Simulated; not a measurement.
# HfS2: properties of a relaxed candidate

This session takes a relaxed cell of HfS2 and sets out to compute bands, density of states and charges, tighten the relaxation, test it by its phonons and get the carriers' masses.

Program: an electronic-structure code. Level of theory: DFT PBE, scalar-relativistic, plane waves, PAW. These are calculated values, not measurements.

## Step 1: The structure to begin with

It takes space group P-3m1 (No. 164, trigonal). Conventional cell: a = 3.652 Å, b = 3.652 Å, c = 29.970 Å, α = 90.00°, β = 90.00°, γ = 120.00°. Hf (site symmetry -3m) is surrounded by 6 S at 2.56 Å. S (site symmetry 3m) is surrounded by 3 Hf at 2.56 Å.

As a file:

```
Hf S
1.0
     3.65176    0.00000    0.00000
    -1.82588    3.16252    0.00000
     0.00000    0.00000   29.96994
Hf S
1 2
Direct
  0.00000 0.00000 0.30030
  0.33333 0.66667 0.34857
  0.66667 0.33333 0.25203
```

The cell was relaxed beforehand at this level, from a generated guess; it needn't be the stable form of this composition. At a tolerance of 0.02 Å it has layer group p-3m1 (No. 72); it has 3.85 Å²/atom, an uncorrected energy of -1.58 eV/atom over the elements.

Only a and b are periodic; c spans vacuum, so the box's volume, pressure and space group aren't properties of the sheet.

## Step 2: Electronic structure at the relaxed geometry

File input.yaml:

```yaml
crystal:
  lattice:
    - [3.6517599165, -2.8e-09, 0.0]
    - [-1.8258799558, 3.1625168576, 0.0]
    - [0.0, 0.0, 29.96993632]
  atoms:
    - { symbol: Hf, position: [0.0, 0.0, 0.3003009384] }
    - { symbol: S, position: [0.3333333333, 0.6666666667, 0.3485689345] }
    - { symbol: S, position: [0.6666666667, 0.3333333333, 0.2520329423] }
  periodic: [true, true, false]
basis:
  ecutwfc: 420
kpoints:
  mp_grid: { grid: [12, 12, 1] }
  band_path:
    path:
      - [0.0, 0.0, 0.0]
      - [0.5, 0.0, 0.0]
      - [0.33333333, 0.33333333, 0.0]
      - [0.0, 0.0, 0.0]
    npoints: 14
hamiltonian:
  xc: pbe
scf:
  occupations: { method: gaussian, width: 0.02 }
  n_extra_bands: 7
output:
  forces: true
  stress: true
  eigenvalues: true
  populations: true
  dos: { projected: true, de: 0.02, nscf_kmesh: { grid: [18, 18, 1] } }
  bader: true
  write_density: true
  write_potential: true
  elf: true
  volumetric_format: npy
```

The run is started by

```bash
$ dft run input.yaml --threads 1 --pin off --max-ram 2560MiB --backend cpu --events-out ev --progress --plain --runs-dir out
```

Standard output:

```text
Warning: RAYON_NUM_THREADS=1 ignored (pool sized by the plan → 1); use --threads N
scf.n_extra_bands = 7 over 19 filled bands (N_el = 38.0): the run solves 26 bands
Engine: dft, aarch64-unknown-linux-gnu
Pseudopotentials: kind: paw
Pseudopotential: Hf, paw, valence charge 26, recommended cutoff 420 eV (normal), Hf.paw
Pseudopotential: S, paw, valence charge 6, recommended cutoff 420 eV (normal), S.paw
Functional definition: PBE
  parameter kappa = 0.804
  parameter beta = 0.06672455060314922
  exchange = pbe_x(kappa = kappa, mu = beta*pi^2/3)
  correlation = pbe_c(beta = beta)
Crystal: 3 atoms, lattice volume = 346.115 Å³
Basis set: ecut = 420 eV, 6665 PW (Γ), exchange–correlation on 50×50×432 points (8 copies of the dense FFT grid, shifted against one another)
Bands: 26, of which v1, the nominal top of the filled ones, is band 19 counted from 1 (18 counted from 0)
Symmetry: 12 space group operations
Space group: P-3m1 (ITA 164), of the structure as read, at distance tolerance 7.0e-5 Å
k-points: 19 of 144
Non-local potential: Hf, projectors of the file, l = 0: 3, l = 1: 2, l = 2: 2, l = 3: 3
Non-local potential: S, projectors of the file, l = 0: 2, l = 1: 2, l = 2: 2
PAW form: soft (Blöchl's): semilocal exchange-correlation on the pseudo side does not see the compensation charge
PAW one-centre angular grid: Hf, 590 points (default); XC on 64 Gauss nodes
PAW one-centre angular grid: S, 110 points (default); XC on 64 Gauss nodes
Initial density: superposition of atomic densities (neutral atoms: chi_scale 0, normalization atom), corrected by the library's trained network
Initial wavefunctions: pseudopotential atomic-orbital guess
Functional: x = pbe(κ = 0.804, μ = 0.2195149727645171), c = pbe(β = 0.06672455060314922)
SCF iter   1: F=—  HF=-17530.204517 eV  |F-HF|=—  |Δ(HF+E_count)|=         —  Δρ=7.34e-4  dr2=2.19e-3  ethr=1.77e-3  ⟨swp⟩=13.3  Hψ=3703  notcnv=0  defer=2
preconditioner: auto → Resta (q_TF=auto, 1.888 Å⁻¹)  ε∞=1.7  [insulator: Δε(μ)=1.289 eV  Ē_g=13.021 eV  σ=0.020 eV  W_gap=1.00  n_scr=18 (ndim 8)  ℏωp=10.9 eV  f_vac=0.785  D(μ)=0.00/eV (n_scr^D=0)  ε∞_Penn≈1.7  vacuum switching on, ρ_ref=1.2e-2 e/Å³]
SCF iter   2: F=—  HF=-17530.204887 eV  |F-HF|=—  |Δ(HF+E_count)|=   3.70e-4  Δρ=3.60e-4  dr2=2.98e-4  ethr=5.77e-6  ⟨swp⟩=4.2  Hψ=1610  notcnv=0  defer=42
SCF iter   3: F=—  HF=-17530.205463 eV  |F-HF|=—  |Δ(HF+E_count)|=   5.76e-4  Δρ=1.20e-4  dr2=9.83e-5  ethr=7.85e-7  ⟨swp⟩=3.3  Hψ=983  notcnv=0  defer=42
SCF iter   4: F=—  HF=-17530.205627 eV  |F-HF|=—  |Δ(HF+E_count)|=   1.64e-4  Δρ=4.96e-5  dr2=1.27e-5  ethr=2.59e-7  ⟨swp⟩=2.9  Hψ=830  notcnv=0  defer=42
SCF iter   5: F=—  HF=-17530.205649 eV  |F-HF|=—  |Δ(HF+E_count)|=   2.18e-5  Δρ=1.62e-5  dr2=8.71e-7  ethr=3.35e-8  ⟨swp⟩=3.4  Hψ=1077  notcnv=0  defer=42
SCF iter   6: F=—  HF=-17530.205649 eV  |F-HF|=—  |Δ(HF+E_count)|=   1.24e-7  Δρ=7.49e-6  dr2=1.42e-7  ethr=2.29e-9  ⟨swp⟩=2.7  Hψ=946  notcnv=0  defer=42
SCF iter   7: F=-17530.205649 eV  HF=-17530.205649 eV  |F-HF|=2.94e-8  |Δ(HF+E_count)|=   2.18e-7  Δρ=1.23e-6  dr2=3.65e-9  ethr=2.63e-10  ⟨swp⟩=26.3  Hψ=5492  notcnv=0
SCF 1 converged in 7 iterations: F = -17530.205649 eV  dr2 = 3.65e-9
NSCF: frozen V_eff on 43 k-points
NSCF: frozen V_eff on 37 k-points
SCF converged after 7 iterations
Free energy (F): -17530.205649 eV
Harris-Foulkes:  -17530.205649 eV  (|F-HF|=2.94e-8)
Internal energy: -17530.205649 eV  (E = F + TS)
E sigma→0 (E₀):  -17530.205649 eV
Fermi energy:    -5.752207 eV
--- Per-component energies (eV) ---
  E_band       = -791.480703
  E_kinetic    = 632.998206
  E_local      = -78751.915972  (includes V_loc(G=0)·N_el)
  E_nonlocal   = -1187.012237
  E_hartree    = 38769.430287
  E_xc         = -493.548769
  E_vxc        = -440.022277  (∫ρ·V_xc dr)
  E_paw        = -8127.191692  (= ΣΔE_a)
  E_vpaw       = 1415.608046  (= ΣTr[D̂ρ^β])
  E_aug_tail   = 0.000002  (compensation charges beyond the density's cutoff)
  E_ewald      = 31627.034525
  E_smearing   = -0.000000  (= −TS)
  E_closure    = 0.000000  (closes the sum)
  Σ components = -17530.205649   (vs F -17530.205649, Δ=0.00e0)
--- Forces (eV/Å), atoms counted from 1 ---
  atom   1  Hf     0.00000000     0.00000000     0.00000000
  atom   2  S     -0.00000000    -0.00000000    -0.00228230
  atom   3  S      0.00000000     0.00000000     0.00228230
  max |Σ_I F_I| component: 1.85e-17 eV/Å
--- 2D stress c σ (N/m, compression-positive) ---
       -0.011916       0.000000       0.000000
        0.000000      -0.011916       0.000000
        0.000000       0.000000       0.000000
  P = ½ c Tr σ = -0.0119 N/m
--- Band table (eV; the first three rows and the last of 19) ---
  k-point 0: bands = ["-68.3531", "-37.0255", "-36.9184", "-36.9184", "-19.1757", "-18.4714", "-18.3150", "-18.2936", "-18.2936", "-18.2876", "-18.2876", "-18.2744", "-17.6176", "-10.3961", "-9.0030", "-9.0030", "-7.2343", "-6.4057", "-6.4057", "-4.3323", "-4.3323", "-3.5878", "-1.0918 (-1.0919°)", "-0.7030", "-0.7030", "-0.4182"]
  k-point 1: bands = ["-68.3527", "-37.0231", "-36.9307", "-36.9211", "-19.1020", "-18.4647", "-18.3143", "-18.2927", "-18.2900", "-18.2878", "-18.2873", "-18.2759", "-17.6294", "-10.3094", "-9.1703", "-8.9610", "-7.0746", "-6.9035", "-6.6010", "-4.3044", "-4.0864", "-3.4305", "-1.1635 (-1.1635°)", "-0.8457 (-0.8459°)", "-0.7479", "-0.2442"]
  k-point 2: bands = ["-68.3516", "-37.0167", "-36.9641", "-36.9287", "-18.9007", "-18.4450", "-18.3125", "-18.2910", "-18.2905", "-18.2882", "-18.2797", "-18.2689", "-17.6621", "-10.0786", "-9.4691", "-8.8575", "-7.8820", "-6.9756", "-6.8517", "-4.4521", "-3.5776", "-3.0728", "-1.5217 (-1.5217°)", "-0.7953 (-0.7953°)", "-0.2703", "0.1524"]
  k-point 18: bands = ["-68.3465", "-37.0431", "-37.0431", "-36.9858", "-18.3680", "-18.3680", "-18.3043", "-18.2987", "-18.2952", "-18.2952", "-18.2780", "-17.6669", "-17.6669", "-10.0899", "-9.7743", "-9.7743", "-8.2150", "-8.2150", "-8.1466", "-3.6217", "-2.7803", "-2.7803", "-0.5016", "-0.5016", "1.5069", "2.6921"]
  ° read free of the cell's end (the report's vacuum.weakly_bound_levels)
--- Löwdin populations: 3 sites ---
  site symbol       q [e]
     0     Hf     25.2107
     1      S      6.3205
     2      S      6.3205
  spilling = 0.003902 (of n_electrons = 38.000000)
--- Bader charges: 3 sites ---
  site symbol  charge [e]  shift [e]
     0     Hf      2.1486     0.0008
     1      S     -1.0743     0.0004
     2      S     -1.0743     0.0004
  estimated error of the sums over rays = 7.6e-4 e
```

It took 51 s on 1 thread of Arm Neoverse V2, shared host; peak memory 0.58 GiB.

Site by site:

```
atom  Löwdin electrons  Bader charge (e)  Bader volume (Å³)
 Hf1             25.21             +2.15               12.6
  S2              6.32             -1.07               30.1
  S3              6.32             -1.07               30.1
```

bands.tsv at the labelled points (eV, zero at the valence-band top; the bands nearest the gap):

```
point  band 16  band 17  band 18  band 19  band 20  band 21  band 22  band 23
    Γ    -2.60    -0.83     0.00     0.00     2.07     2.07     2.82     5.31
    M    -2.37    -2.23    -1.24    -1.05     1.31     4.09     4.13     6.22
    K    -3.37    -1.81    -1.81    -1.74     2.78     3.63     3.63     5.91
    Γ    -2.60    -0.83     0.00     0.00     2.07     2.07     2.82     5.31
```

Highest filled and lowest empty level along the path:

```
distance (1/Å)  highest filled (eV)  lowest empty (eV)
          0.00                 0.00               2.07
          0.28                -0.46               2.02
          0.57                -0.62               1.59
          0.85                -1.05               1.34
          1.08                -1.17               1.41
          1.24                -1.30               1.97
          1.40                -1.48               2.55
          1.57                -1.74               2.78
          1.89                -1.06               2.61
          2.22                -0.44               2.40
          2.55                -0.21               2.17
```

Counts of states by energy window (eV from the valence-band top), total and by projection:

| from | to | total | Hf 5d | S 3p |
| --- | --- | --- | --- | --- |
| -4 | -3 | 3.09 | 0.63 | 2.15 |
| -3 | -2 | 3.71 | 1.02 | 2.55 |
| -2 | -1 | 2.77 | 0.30 | 2.33 |
| -1 | 0 | 1.64 | 0.09 | 1.51 |
| 0 | 1 | 0.00 | 0.00 | 0.00 |
| 1 | 2 | 0.88 | 0.63 | 0.18 |
| 2 | 3 | 1.72 | 1.32 | 0.31 |
| 3 | 4 | 2.23 | 1.68 | 0.43 |
| 4 | 5 | 1.38 | 1.09 | 0.13 |

The solved bands begin to run out at 6.0 eV, so nothing above is shown.

A further 27 or so states lie below the table's range.

Density in a lattice plane of the grid's cell (edges 3.65 and 29.97 Å, at 0.000 of the third edge), which holds Hf.

Ten even steps from ' ' (0.00 e/Å³) to '@' (35.47 e/Å³):
```
            
            
            
            
            
            
            
            
            
            
            
            
            
@@::      ::
            
            
            
            
            
            
```
Columns run along the first of these edges and rows up along the second, over one cell in 6 and 20 even steps from the bottom left corner. Atoms in the plane (fractional): Hf at (0.00, 0.30).

ELF in the same plane.

Ten even steps from ' ' (0.00) to '@' (0.79):
```
            
            
            
            
            
            
            
            
            
            
            
    ::--::  
  ::@@@@@@::
@@@@..::..@@
  ::@@@@@@::
    ..--..  
            
            
            
            
```
Columns run along the first of these edges and rows up along the second, over one cell in 6 and 20 even steps from the bottom left corner. Atoms in the plane (fractional): Hf at (0.00, 0.30).

Both are smooth fields of the valence electrons: close to the nuclei they are not physical.

Maxima of ELF outside the ion cores: 0.92 beside S, off the lines to its neighbours, 0.9 Å from S; 0.88 in the shell around S, 0.8 Å from S.

## Step 3: Variant: xc revpbe, scf.algorithm density_mixing

File input.yaml:

```yaml
crystal:
  lattice:
    - [3.6517599165, -2.8e-09, 0.0]
    - [-1.8258799558, 3.1625168576, 0.0]
    - [0.0, 0.0, 29.96993632]
  atoms:
    - { symbol: Hf, position: [0.0, 0.0, 0.3003009384] }
    - { symbol: S, position: [0.3333333333, 0.6666666667, 0.3485689345] }
    - { symbol: S, position: [0.6666666667, 0.3333333333, 0.2520329423] }
  periodic: [true, true, false]
basis:
  ecutwfc: 420
kpoints:
  mp_grid: { grid: [12, 12, 1] }
hamiltonian:
  xc: revpbe
scf:
  occupations: { method: gaussian, width: 0.02 }
  algorithm: density_mixing
output:
  forces: true
  eigenvalues: true
  stress: true
```

The run is started by

```bash
$ dft run input.yaml --threads 1 --pin off --max-ram 2560MiB --backend cpu --events-out ev --progress --plain --runs-dir out
```

Standard output, cut to the lines that bear on the results:

```text
Warning: RAYON_NUM_THREADS=1 ignored (pool sized by the plan → 1); use --threads N
[...]
[... 3 set-up lines as earlier in the session ...]
Functional definition: revPBE
[...]
Crystal: 3 atoms, lattice volume = 346.115 Å³
Basis set: ecut = 420 eV, 6665 PW (Γ), exchange–correlation on 50×50×432 points (8 copies of the dense FFT grid, shifted against one another)
Bands: 23, of which v1, the nominal top of the filled ones, is band 19 counted from 1 (18 counted from 0)
[... 2 set-up lines as earlier in the session ...]
k-points: 19 of 144
[...]
SCF iter   1: F=—  HF=-17544.100355 eV  |F-HF|=—  |Δ(HF+E_count)|=         —  Δρ=9.86e-4  dr2=3.69e-3  ethr=1.77e-3  ⟨swp⟩=13.9  Hψ=3277  notcnv=0
[...]
SCF iter   7: F=-17544.102675 eV  HF=-17544.102675 eV  |F-HF|=3.08e-8  |Δ(HF+E_count)|=   3.61e-7  Δρ=1.40e-6  dr2=7.49e-9  ethr=2.63e-10  ⟨swp⟩=10.9  Hψ=2642  notcnv=0
[...]
SCF converged after 7 iterations
Free energy (F): -17544.102675 eV
[...]
E sigma→0 (E₀):  -17544.102675 eV
Fermi energy:    -5.660981 eV
[...]
--- Forces (eV/Å), atoms counted from 1 ---
  atom   1  Hf     0.00000000     0.00000000     0.00000000
  atom   2  S     -0.00000000    -0.00000000     0.14793357
  atom   3  S      0.00000000    -0.00000000    -0.14793357
[...]
--- 2D stress c σ (N/m, compression-positive) ---
        1.028838       0.000000       0.000000
        0.000000       1.028838       0.000000
        0.000000       0.000000       0.000000
  P = ½ c Tr σ = 1.0288 N/m
--- Band table (eV; the first three rows and the last of 19) ---
  k-point 0: bands = ["-68.3146", "-36.9778", "-36.8687", "-36.8687", "-19.0983", "-18.4138", "-18.2609", "-18.2393", "-18.2393", "-18.2337", "-18.2337", "-18.2201", "-17.5473", "-10.3070", "-8.9281", "-8.9281", "-7.1479", "-6.3398", "-6.3398", "-4.2159", "-4.2159", "-3.4659", "-0.9885"]
[...]
```

It took 7.7 s on 1 thread of Arm Neoverse V2, shared host; peak memory 0.53 GiB.

```
    run     ending   energy change  gap (eV)  force (eV/Å)  cycles   time
 step 2  converged               -      1.31          0.00       7   51 s
variant  converged  not comparable      1.36          0.15       7  7.7 s
```

Total energies don't compare across a change of functional; the gap on the mesh goes from 1.31 to 1.36 eV and the largest force goes from 0.00 to 0.15 eV/Å.

## Step 4: Relaxing to 0.001 eV/Å, on the response runs' mesh and smearing

File input.yaml:

```yaml
crystal:
  lattice:
    - [3.6517599165, -2.8e-09, 0.0]
    - [-1.8258799558, 3.1625168576, 0.0]
    - [0.0, 0.0, 29.96993632]
  atoms:
    - { symbol: Hf, position: [0.0, 0.0, 0.3003009384] }
    - { symbol: S, position: [0.3333333333, 0.6666666667, 0.3485689345] }
    - { symbol: S, position: [0.6666666667, 0.3333333333, 0.2520329423] }
  periodic: [true, true, false]
basis:
  ecutwfc: 420
kpoints:
  mp_grid: { grid: [12, 12, 1] }
hamiltonian:
  xc: pbe
scf:
  occupations: { method: fixed }
output:
  forces: true
  stress: true
  eigenvalues: true
  write_density: true
  write_potential: true
  elf: true
  volumetric_format: npy
relax:
  adjacent_minimum: "off"
  f_tol: 0.001
  max_steps: 60
  cell: { stress_2d_tol: 0.005 }
```

The run is started by

```bash
$ dft run input.yaml --threads 1 --pin off --max-ram 2560MiB --backend cpu --events-out ev --progress --plain --runs-dir out
```

Standard output, cut to the lines that bear on the results:

```text
Warning: RAYON_NUM_THREADS=1 ignored (pool sized by the plan → 1); use --threads N
[...]
[... 4 set-up lines as earlier in the session ...]
[...]
Crystal: 3 atoms, lattice volume = 346.115 Å³
Basis set: ecut = 420 eV, 6665 PW (Γ), exchange–correlation on 50×50×432 points (8 copies of the dense FFT grid, shifted against one another)
Bands: 23, of which v1, the nominal top of the filled ones, is band 19 counted from 1 (18 counted from 0)
[... 2 set-up lines as earlier in the session ...]
k-points: 19 of 144
[...]
SCF iter   1: F=—  HF=-17530.203416 eV  |F-HF|=—  |Δ(HF+E_count)|=         —  Δρ=7.20e-4  dr2=2.12e-3  ethr=1.77e-3  ⟨swp⟩=7.2  Hψ=2350  notcnv=0  defer=34
[...]
--- 2D stress c σ (N/m, compression-positive) ---
       -0.000127      -0.000000      -0.000000
       -0.000000      -0.000127      -0.000000
       -0.000000      -0.000000      -0.000000
  P = ½ c Tr σ = -0.0001 N/m
--- Band table (eV; the first three rows and the last of 19) ---
[... band rows left out ...]
[...]
--- Relaxed structure (3 steps of the walk, 3 accepted, 1 SCFs on fresh bases) ---
  F+E_penalty+E_count = -17530.20565051 eV   max|allowed force component| = 1.497e-5 eV/Å   (the final SCF, on the basis selected at the relaxed cell)
  cell:  # Å, volume = 346.0674 Å³
    - [3.651507092579354, -2.8143133361816544e-9, -8.194548247673545e-85]
    - [-1.8257535438524102, 3.162297905679933, -3.4096841512143096e-85]
    - [-6.725252890939506e-84, -7.114050976670721e-84, 29.96993632]
  atoms:
    - { symbol: Hf, position: [-8.447975490986408e-38, 1.0572681572058701e-37, 0.30030093840000005] }
    - { symbol: S, position: [0.33333333333333326, 0.6666666666666665, 0.34856616690281816] }
    - { symbol: S, position: [0.6666666666666666, 0.33333333333333326, 0.25203570989718194] }
```

Run time: 38 s. Hardware: 1 thread of Arm Neoverse V2, shared host; peak memory 0.56 GiB.

The steps of the relaxation:

```
step  energy from step 1 (eV/cell)  largest force component (eV/Å)  area (Å²)
   1                        0.0000                          0.0023     11.549
   2                        0.0000                          0.0023     11.548
   3                        0.0000                          0.0000     11.547
   4                        0.0000                          0.0000     11.547
```

Step 1 is the start. The plane-wave basis is chosen anew at step 4, where the geometry repeats and the energy can jump.

```
                                                before           after
                                 a (Å)           3.652           3.652
                                 b (Å)           3.652           3.652
                                 γ (°)           120.0           120.0
                        area (Å²/atom)            3.85            3.85
thickness between outermost nuclei (Å)            2.89            2.89
                 shortest distance (Å)           2.557           2.557
                           layer group  p-3m1 (No. 72)  p-3m1 (No. 72)
```

Density in a lattice plane of the grid's cell (edges 3.65 and 29.97 Å, at 0.000 of the third edge), which holds Hf.

Ten even steps from ' ' (0.00 e/Å³) to '@' (35.47 e/Å³):
```
            
            
            
            
            
            
            
            
            
            
            
            
            
@@::      ::
            
            
            
            
            
            
```
Columns run along the first of these edges and rows up along the second, over one cell in 6 and 20 even steps from the bottom left corner. Atoms in the plane (fractional): Hf at (1.00, 0.30).

ELF in the same plane.

Ten even steps from ' ' (0.00) to '@' (0.79):
```
            
            
            
            
            
            
            
            
            
            
            
    ::--::  
  ::@@@@@@::
@@@@..::..@@
  ::@@@@@@::
    ..--..  
            
            
            
            
```
Columns run along the first of these edges and rows up along the second, over one cell in 6 and 20 even steps from the bottom left corner. Atoms in the plane (fractional): Hf at (1.00, 0.30).

Both are smooth fields of the valence electrons: close to the nuclei they are not physical.

The highest ELF values outside the cores: 0.92 beside S, off the lines to its neighbours, 0.9 Å from S; 0.88 in the shell around S, 0.8 Å from S.

(Continued in part 2 of 2.)
